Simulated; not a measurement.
# Ta2C (P-3m1): notebook

Runs on Ta2C. Level: PBE. Tasks: relaxation of cell and atoms.

All numbers are computed with an electronic-structure code; they aren't measurements. Logs are shortened: lines on timing, memory, paths and dates and some standing lists are left out, and cuts for length are marked.

## Step 1: The structure

It takes space group P-3m1 (No. 164, trigonal). Conventional cell: a = 3.106 Å, b = 3.106 Å, c = 4.946 Å, α = 90.00°, β = 90.00°, γ = 120.00°. Around Ta (site symmetry 3m) lie 3 C at 2.18 Å. C (site symmetry -3m) is surrounded by 6 Ta at 2.18 Å.

## Step 2: Relaxation of cell and atoms, PBE, target pressure 5 GPa, at which the enthalpy is minimised

input.yaml

```yaml
crystal:
  lattice:
    - [3.1059, 0.0, 0.0]
    - [-1.55295, 2.6897883016, 0.0]
    - [0.0, 0.0, 4.9464]
  atoms:
    - { symbol: Ta, position: [0.6666666667, 0.3333333333, 0.74799] }
    - { symbol: Ta, position: [0.3333333333, 0.6666666667, 0.25201] }
    - { symbol: C, position: [0.0, 0.0, 0.0] }
hamiltonian:
  xc: pbe
  pseudopotentials: { kind: paw }
kpoints:
  mp_grid: { grid: [10, 10, 6] }
scf:
  occupations: { method: fermi_dirac, width: 0.05 }
output:
  forces: true
  stress: true
  eigenvalues: true
  write_density: true
  write_potential: true
  elf: true
  volumetric_format: npy
relax:
  f_tol: 0.01
  max_steps: 40
  cell: { stress_tol: 0.05, p_target: 5.0 }
```

Potentials or basis: built-in PAW.

Launch:

```console
dft run input.yaml --threads 2 --pin off --max-ram 5632MiB --backend cpu --events-out ev --progress --plain --runs-dir out
```

Output:

```text
Warning: RAYON_NUM_THREADS=2 ignored (pool sized by the plan → 2); use --threads N
Engine: dft, aarch64-unknown-linux-gnu
Pseudopotentials: kind: paw
Pseudopotential: Ta, paw, valence charge 13, recommended cutoff 420 eV (normal), Ta.paw
Pseudopotential: C, paw, valence charge 4, recommended cutoff 420 eV (normal), C.paw
Functional definition: PBE
  parameter kappa = 0.804
  parameter beta = 0.06672455060314922
  exchange = pbe_x(kappa = kappa, mu = beta*pi^2/3)
  correlation = pbe_c(beta = beta)
Crystal: 3 atoms, lattice volume = 41.323 Å³
Basis set: ecut = 420 eV, 809 PW (Γ), exchange–correlation on 48×48×72 points (8 copies of the dense FFT grid, shifted against one another)
Bands: 19, of which v1, the nominal top of the filled ones, is band 15 counted from 1 (14 counted from 0)
Symmetry: 12 space group operations
Space group: P-3m1 (ITA 164), of the structure as read, at distance tolerance 3.5e-5 Å
k-points: 72 of 600
Non-local potential: Ta, projectors of the file, l = 0: 3, l = 1: 2, l = 2: 2, l = 3: 1
Non-local potential: C, projectors of the file, l = 0: 2, l = 1: 2, l = 2: 1
PAW form: soft (Blöchl's): semilocal exchange-correlation on the pseudo side does not see the compensation charge
PAW one-centre angular grid: Ta, 590 points (default); XC on 64 Gauss nodes
PAW one-centre angular grid: C, 110 points (default); XC on 64 Gauss nodes
Initial density: superposition of atomic densities (neutral atoms: chi_scale 0, normalization atom), corrected by the library's trained network
Initial wavefunctions: pseudopotential atomic-orbital guess
Functional: x = pbe(κ = 0.804, μ = 0.2195149727645171), c = pbe(β = 0.06672455060314922)
SCF iter   1: F=—  HF=-20117.294266 eV  |F-HF|=—  |Δ(HF+E_count)|=         —  Δρ=7.87e-3  dr2=2.61e-2  ethr=1.77e-3  ⟨swp⟩=5.7  Hψ=6281  notcnv=0
preconditioner: auto → Kerker (q_TF=auto, 2.586 Å⁻¹)  [metal: Δε(μ)=0.032 eV  Ē_g=7.201 eV  σ=0.050 eV  W_gap=0.16  n_scr=10 (ndim 8)  ℏωp=21.6 eV  f_vac=0.000  D(μ)=0.97/eV (n_scr^D=2)]
SCF iter   2: F=—  HF=-20117.288762 eV  |F-HF|=—  |Δ(HF+E_count)|=   5.50e-3  Δρ=3.59e-3  dr2=4.35e-3  ethr=8.70e-5  ⟨swp⟩=1.3  Hψ=1997  notcnv=0
SCF iter   3: F=—  HF=-20117.288041 eV  |F-HF|=—  |Δ(HF+E_count)|=   7.21e-4  Δρ=1.27e-3  dr2=6.58e-4  ethr=1.45e-5  ⟨swp⟩=2.0  Hψ=1532  notcnv=0
SCF iter   4: F=—  HF=-20117.287909 eV  |F-HF|=—  |Δ(HF+E_count)|=   1.32e-4  Δρ=1.44e-4  dr2=9.05e-6  ethr=2.19e-6  ⟨swp⟩=2.0  Hψ=1574  notcnv=0
SCF iter   5: F=—  HF=-20117.287907 eV  |F-HF|=—  |Δ(HF+E_count)|=   1.74e-6  Δρ=3.68e-5  dr2=4.71e-7  ethr=3.02e-8  ⟨swp⟩=2.0  Hψ=1830  notcnv=0
SCF iter   6: F=-20117.287907 eV  HF=-20117.287907 eV  |F-HF|=3.21e-9  |Δ(HF+E_count)|=   8.83e-8  Δρ=5.65e-6  dr2=1.16e-8  ethr=3.33e-10  ⟨swp⟩=9.7  Hψ=9752  notcnv=0
SCF 1 converged in 6 iterations: F = -20117.287907 eV  dr2 = 1.16e-8
relax step   1: F+E_penalty+E_count = -20117.28790729 eV  Δ(F+E_penalty+E_count) = +0.000e0 eV  max|allowed force component| = 1.976e-1 eV/Å  Δτ_max = 0.0000 Å  P = +4.028 GPa  Ω = 41.323 Å³  (6 SCF iters, dr2 threshold 1.00e-7 eV, accepted)
Crystal: 3 atoms, lattice volume = 39.698 Å³
Basis set: ecut = 420 eV, 761 PW (Γ), exchange–correlation on 48×48×72 points (8 copies of the dense FFT grid, shifted against one another)
Initial density: handed on by an earlier stage of this run
Initial wavefunctions: those handed on with the density
iter 1 solved again at ethr=1.52e-4 eV; its pass at ethr=3.10e-3 eV (dr2=4.56e-2 eV) is discarded
SCF iter   1: F=—  HF=-20117.153357 eV  |F-HF|=—  |Δ(HF+E_count)|=         —  Δρ=7.47e-3  dr2=4.74e-2  ethr=1.52e-4  ⟨swp⟩=1.0  Hψ=9263  notcnv=0
preconditioner: auto → none  [metal: Δε(μ)=0.053 eV  Ē_g=7.259 eV  σ=0.050 eV  W_gap=0.25  n_scr=8 (ndim 8)  ℏωp=22.1 eV  f_vac=0.000  D(μ)=0.84/eV (n_scr^D=2)]
SCF iter   2: F=—  HF=-20117.144630 eV  |F-HF|=—  |Δ(HF+E_count)|=   8.73e-3  Δρ=3.29e-3  dr2=8.47e-3  ethr=1.52e-4  ⟨swp⟩=2.9  Hψ=2446  notcnv=0
SCF iter   3: F=—  HF=-20117.142734 eV  |F-HF|=—  |Δ(HF+E_count)|=   1.90e-3  Δρ=1.82e-3  dr2=4.93e-4  ethr=2.82e-5  ⟨swp⟩=2.0  Hψ=1915  notcnv=0
SCF iter   4: F=—  HF=-20117.142782 eV  |F-HF|=—  |Δ(HF+E_count)|=   4.83e-5  Δρ=2.63e-4  dr2=8.50e-6  ethr=1.64e-6  ⟨swp⟩=1.9  Hψ=2231  notcnv=0
[... 23 lines left out ...]
SCF iter   2: F=—  HF=-20117.284024 eV  |F-HF|=—  |Δ(HF+E_count)|=   3.73e-6  Δρ=8.49e-5  dr2=3.26e-6  ethr=2.29e-8  ⟨swp⟩=1.0  Hψ=1368  notcnv=0
SCF iter   3: F=-20117.284023 eV  HF=-20117.284023 eV  |F-HF|=4.83e-8  |Δ(HF+E_count)|=   8.62e-7  Δρ=1.22e-5  dr2=7.93e-8  ethr=1.00e-9  ⟨swp⟩=8.0  Hψ=9296  notcnv=0
SCF 4 converged in 3 iterations: F = -20117.284023 eV  dr2 = 7.93e-8
relax step   4: F+E_penalty+E_count = -20117.28402297 eV  Δ(F+E_penalty+E_count) = +9.361e-4 eV  max|allowed force component| = 3.526e-3 eV/Å  Δτ_max = 0.0007 Å  P = +5.037 GPa  Ω = 41.113 Å³  energy of the carried Pulay correction = +2.522e-4 eV  (3 SCF iters, dr2 threshold 3.00e-7 eV, accepted)
Crystal: 3 atoms, lattice volume = 41.118 Å³
iter 1 solved again at ethr=4.03e-9 eV; its pass at ethr=3.10e-3 eV (dr2=1.21e-6 eV) is discarded
SCF iter   1: F=—  HF=-20117.284187 eV  |F-HF|=—  |Δ(HF+E_count)|=         —  Δρ=3.49e-5  dr2=1.32e-6  ethr=4.03e-9  ⟨swp⟩=2.0  Hψ=8293  notcnv=0
preconditioner: auto → Kerker (q_TF=auto, 2.589 Å⁻¹)  [metal: Δε(μ)=0.028 eV  Ē_g=7.177 eV  σ=0.050 eV  W_gap=0.13  n_scr=10 (ndim 8)  ℏωp=21.7 eV  f_vac=0.000  D(μ)=0.98/eV (n_scr^D=2)]
SCF iter   2: F=—  HF=-20117.284185 eV  |F-HF|=—  |Δ(HF+E_count)|=   2.58e-6  Δρ=1.60e-5  dr2=3.40e-7  ethr=4.03e-9  ⟨swp⟩=2.0  Hψ=1575  notcnv=0
SCF iter   3: F=—  HF=-20117.284185 eV  |F-HF|=—  |Δ(HF+E_count)|=   7.93e-8  Δρ=5.67e-6  dr2=5.62e-8  ethr=1.13e-9  ⟨swp⟩=2.1  Hψ=1692  notcnv=0
SCF iter   4: F=-20117.284185 eV  HF=-20117.284185 eV  |F-HF|=4.22e-10  |Δ(HF+E_count)|=   1.66e-8  Δρ=1.38e-6  dr2=8.35e-10  ethr=5.88e-11  ⟨swp⟩=8.0  Hψ=7699  notcnv=0
SCF 5 converged in 4 iterations: F = -20117.284185 eV  dr2 = 8.35e-10
relax step   5: F+E_penalty+E_count = -20117.28418472 eV  Δ(F+E_penalty+E_count) = -1.618e-4 eV  max|allowed force component| = 9.125e-4 eV/Å  Δτ_max = 0.0001 Å  P = +4.991 GPa  Ω = 41.118 Å³  energy of the carried Pulay correction = +2.458e-4 eV  (4 SCF iters, dr2 threshold 1.76e-8 eV, accepted)
Initial wavefunctions: pseudopotential atomic-orbital guess (no wavefunctions were taken with the density)
iter 1 solved again at ethr=7.43e-8 eV; its pass at ethr=3.10e-3 eV (dr2=2.23e-5 eV) is discarded
SCF iter   1: F=—  HF=-20117.283963 eV  |F-HF|=—  |Δ(HF+E_count)|=         —  Δρ=1.68e-5  dr2=1.85e-8  ethr=7.43e-8  ⟨swp⟩=3.6  Hψ=9889  notcnv=0
preconditioner: auto → Kerker (q_TF=auto, 2.589 Å⁻¹)  [metal: Δε(μ)=0.028 eV  Ē_g=7.177 eV  σ=0.050 eV  W_gap=0.14  n_scr=10 (ndim 8)  ℏωp=21.7 eV  f_vac=0.000  D(μ)=0.98/eV (n_scr^D=2)]
SCF iter   2: F=—  HF=-20117.283961 eV  |F-HF|=—  |Δ(HF+E_count)|=   1.83e-6  Δρ=8.93e-6  dr2=4.40e-9  ethr=6.15e-11  ⟨swp⟩=2.2  Hψ=2458  notcnv=0
SCF iter   3: F=—  HF=-20117.283961 eV  |F-HF|=—  |Δ(HF+E_count)|=   9.05e-9  Δρ=1.02e-6  dr2=1.32e-10  ethr=1.47e-11  ⟨swp⟩=2.0  Hψ=1859  notcnv=0
SCF iter   4: F=-20117.283961 eV  HF=-20117.283961 eV  |F-HF|=1.09e-11  |Δ(HF+E_count)|=  1.09e-10  Δρ=1.62e-7  dr2=1.37e-11  ethr=1.00e-12  ⟨swp⟩=6.6  Hψ=6749  notcnv=0
SCF 6 converged in 4 iterations: F = -20117.283961 eV  dr2 = 1.37e-11
relax step   6: F+E_penalty+E_count = -20117.28396148 eV  Δ(F+E_penalty+E_count) = +2.232e-4 eV  max|allowed force component| = 9.244e-4 eV/Å  Δτ_max = 0.0000 Å  P = +4.983 GPa  Ω = 41.118 Å³  stress off target by 2.03e-2 GPa  SCF on the basis re-selected at this cell (its energy is not comparable with the rows above)  (4 SCF iters)
basis re-selected at this cell: Δ(F+E_penalty+E_count) = +2.232e-4 eV, ΔP = -0.008 GPa vs the last step (what re-selecting the basis moved, of the pressure what is left beyond the Pulay correction that the steps carried, after the strain that the cell walked since its last selection, with what the two solves' SCF thresholds leave and, on support functions, any second-order correction that the steps lacked; it is no measure of the basis error at this ecutwfc). This SCF's stress stands 2.03e-2 GPa from its target on what of the cell is left free (relax.cell.stress_tol is 5.00e-2 GPa) and its largest allowed force component is 9.24e-4 eV/Å (relax.f_tol is 1.00e-2 eV/Å): within both
SCF converged after 4 iterations
Free energy (F): -20117.283961 eV
Harris-Foulkes:  -20117.283961 eV  (|F-HF|=1.09e-11)
Internal energy: -20117.276429 eV  (E = F + TS)
E sigma→0 (E₀):  -20117.280195 eV
Entropy (-TS):   -0.007532 eV (-2.511 meV/atom)
Fermi energy:    18.642225 eV
--- Per-component energies (eV) ---
  E_band       = -187.667309
  E_kinetic    = 822.341564
  E_local      = -1177.061890  (includes V_loc(G=0)·N_el)
  E_nonlocal   = 54.999401
  E_hartree    = 407.452460
  E_xc         = -486.729624
  E_vxc        = -469.955985  (∫ρ·V_xc dr)
  E_paw        = -16892.462373  (= ΣΔE_a)
  E_vpaw       = -232.895595  (= ΣTr[D̂ρ^β])
  E_aug_tail   = 0.000287  (compensation charges beyond the density's cutoff)
  E_ewald      = -2845.816253
  E_smearing   = -0.007532  (= −TS)
  E_closure    = 0.000000  (closes the sum)
  Σ components = -20117.283961   (vs F -20117.283961, Δ=0.00e0)
--- Forces (eV/Å), atoms counted from 1 ---
  atom   1  Ta    -0.00000000     0.00000000     0.00092441
  atom   2  Ta     0.00000000    -0.00000000    -0.00092441
  atom   3  C      0.00000000     0.00000000     0.00000000
  max |Σ_I F_I| component: 1.05e-30 eV/Å
--- Stress (GPa, compression-positive) ---
        4.985092      -0.000000      -0.000000
       -0.000000       4.985092      -0.000000
       -0.000000      -0.000000       4.979727
  P = ⅓ Tr σ = 4.9833 GPa (49.833 kbar)
--- Band table (eV; the first three rows and the last of 72) ---
  k-point 0: bands = ["-49.1894", "-49.1194", "-16.1891", "-15.4978", "-15.4978", "-15.3833", "-15.3833", "-15.2975", "5.6061", "11.7843", "15.0352", "15.0352", "15.5512", "18.6380", "19.1409", "19.1409", "19.7489", "19.7489", "20.9614"]
  k-point 1: bands = ["-49.1847", "-49.1241", "-16.1332", "-15.4903", "-15.4903", "-15.3909", "-15.3909", "-15.3611", "5.7197", "11.5823", "14.9651", "14.9651", "15.7324", "18.3236", "18.8931", "18.8931", "20.0314", "20.0314", "21.3833"]
  k-point 2: bands = ["-49.1720", "-49.1369", "-15.9782", "-15.5313", "-15.4702", "-15.4702", "-15.4112", "-15.4112", "5.9670", "11.1688", "14.8399", "14.8399", "16.2201", "17.6785", "18.5014", "18.5014", "20.8769", "20.8769", "21.9955"]
  k-point 71: bands = ["-49.1141", "-49.1137", "-16.0341", "-16.0232", "-15.8486", "-15.8284", "-15.4582", "-15.4574", "7.5256", "12.7562", "13.0637", "14.4243", "17.0816", "17.3592", "17.4645", "19.7070", "20.6112", "21.8414", "23.2939"]
--- Relaxed structure (5 steps of the walk, 4 accepted, 1 SCFs on fresh bases) ---
  F+E_penalty+E_count = -20117.28396148 eV   max|allowed force component| = 9.244e-4 eV/Å   (the final SCF, on the basis selected at the relaxed cell)
  cell:  # Å, volume = 41.1184 Å³
    - [3.1039282705025917, 9.227734306483112e-34, -9.949765515040614e-19]
    - [-1.5519641352512958, 2.688080733779941, 6.665079086586002e-20]
    - [-1.5845816073835524e-18, -7.922908036917615e-19, 4.928131177208454]
  atoms:
    - { symbol: Ta, position: [0.6666666666666665, 0.3333333333333333, 0.7463756244481637] }
    - { symbol: Ta, position: [0.3333333333333333, 0.6666666666666666, 0.2536243755518363] }
    - { symbol: C, position: [-6.676026748990861e-36, 7.209877657402501e-36, 4.3838030587316207e-20] }
```

Wall time 11 s (2 threads of Arm Neoverse V1, shared host); peak memory 0.42 GiB.

What came out:

```
Free energy                                            : -20117.2840 eV
Relaxed volume                                         : 13.71 Å³/atom
Relaxed cell                                           : a = 3.104 Å, b = 3.104 Å, c = 4.928 Å, α = 90.00°, β = 90.00°, γ = 120.00°
Space group after relaxing (to 0.05 Å)                 : P-3m1 (No. 164)
Energy change on relaxing (the enthalpy is what falls) : +1.3 meV/atom
Ionic steps                                            : 5
Pressure after relaxing                                : 5.0 GPa
Band gap on the k mesh                                 : none (metal or under the smearing width)
```

Step by step:
| step | energy change (eV) | largest force (eV/Å) | volume (Å³) |
| --- | --- | --- | --- |
| 1 | 0.0000 | 0.1976 | 41.32 |
| 2 | 0.0029 | 0.0159 | 41.15 |
| 3 | 0.0039 | 0.0035 | 41.11 |
| 4 | 0.0037 | 0.0009 | 41.12 |
| 5 | 0.0039 | 0.0009 | 41.12 |

Final structure:
```
Ta C
1.0
     3.10393    0.00000    0.00000
    -1.55196    2.68808    0.00000
     0.00000    0.00000    4.92813
Ta C
2 1
Direct
  0.66667 0.33333 0.74638
  0.33333 0.66667 0.25362
  0.00000 0.00000 0.00000
```

Caveat: the plane-wave basis is chosen anew once the cell has moved, so the energies of steps on either side of that aren't comparable. The run has no spin-orbit coupling, so splittings on Ta are missing.

## Step 3: Relaxation of cell and atoms, PBE, target pressure 10 GPa, at which the enthalpy is minimised

input.yaml, as its differences from that of step 2:

```diff
@@ -20,6 +20,2 @@
   eigenvalues: true
-  write_density: true
-  write_potential: true
-  elf: true
-  volumetric_format: npy
 relax:
@@ -27,2 +23,2 @@
   max_steps: 40
-  cell: { stress_tol: 0.05, p_target: 5.0 }
+  cell: { stress_tol: 0.05, p_target: 10.0 }
```

Potentials or basis: built-in PAW.

Launch:

```console
dft run input.yaml --threads 2 --pin off --max-ram 5632MiB --backend cpu --events-out ev --progress --plain --runs-dir out
```

Wall time 14 s (2 threads of Arm Neoverse V1, shared host); peak memory 0.42 GiB.

The run converged. Its results:

| Item | Value |
| --- | --- |
| Free energy | -20117.2510 eV |
| Relaxed volume | 13.47 Å³/atom |
| Relaxed cell | a = 3.086 Å, b = 3.086 Å, c = 4.900 Å, α = 90.00°, β = 90.00°, γ = 120.00° |
| Space group after relaxing (to 0.05 Å) | P-3m1 (No. 164) |
| Energy change on relaxing (the enthalpy is what falls) | +12.3 meV/atom |
| Ionic steps | 7 |
| Pressure after relaxing | 10.0 GPa |
| Band gap on the k mesh | none (metal or under the smearing width) |

Step by step:
| step | energy change (eV) | largest force (eV/Å) | volume (Å³) |
| --- | --- | --- | --- |
| 1 | 0.0000 | 0.1976 | 41.32 |
| 2 | 0.0238 | 0.0374 | 40.63 |
| 3 | 0.0331 | 0.0721 | 40.46 |
| 4 | 0.0358 | 0.0024 | 40.41 |
| 5 | 0.0368 | 0.0022 | 40.41 |
| 6 | 0.0369 | 0.0002 | 40.41 |
| 7 | 0.0369 | 0.0001 | 40.41 |

Final structure:
```yaml
crystal:
  lattice:
    - [3.08576, 0.00000, 0.00000]
    - [-1.54288, 2.67235, 0.00000]
    - [0.00000, 0.00000, 4.90047]
  atoms:
    - { symbol: Ta, position: [0.66667, 0.33333, 0.74549] }
    - { symbol: Ta, position: [0.33333, 0.66667, 0.25451] }
    - { symbol: C, position: [0.00000, 0.00000, 0.00000] }
```

Levels at points of the mesh, in eV from the Fermi level:
| k point | band 12 | band 13 | band 14 | band 15 | band 16 | band 17 | band 18 | band 19 |
| --- | --- | --- | --- | --- | --- | --- | --- | --- |
| (0.00, 0.00, 0.00) | -3.62 | -3.06 | 0.00 | 0.51 | 0.51 | 1.14 | 1.14 | 2.34 |
| (0.00, 0.00, -0.50) | -3.89 | -1.93 | -1.54 | -0.30 | -0.30 | 3.06 | 3.06 | 3.54 |
| (0.00, -0.50, 0.00) | -4.06 | -3.83 | -1.87 | -0.26 | 3.32 | 3.50 | 4.78 | 5.22 |
| (0.00, -0.50, -0.50) | -3.60 | -2.55 | -1.21 | -1.02 | 1.43 | 1.50 | 4.43 | 4.93 |

Caveat: the plane-wave basis is chosen anew once the cell has moved, so the energies of steps on either side of that aren't comparable.
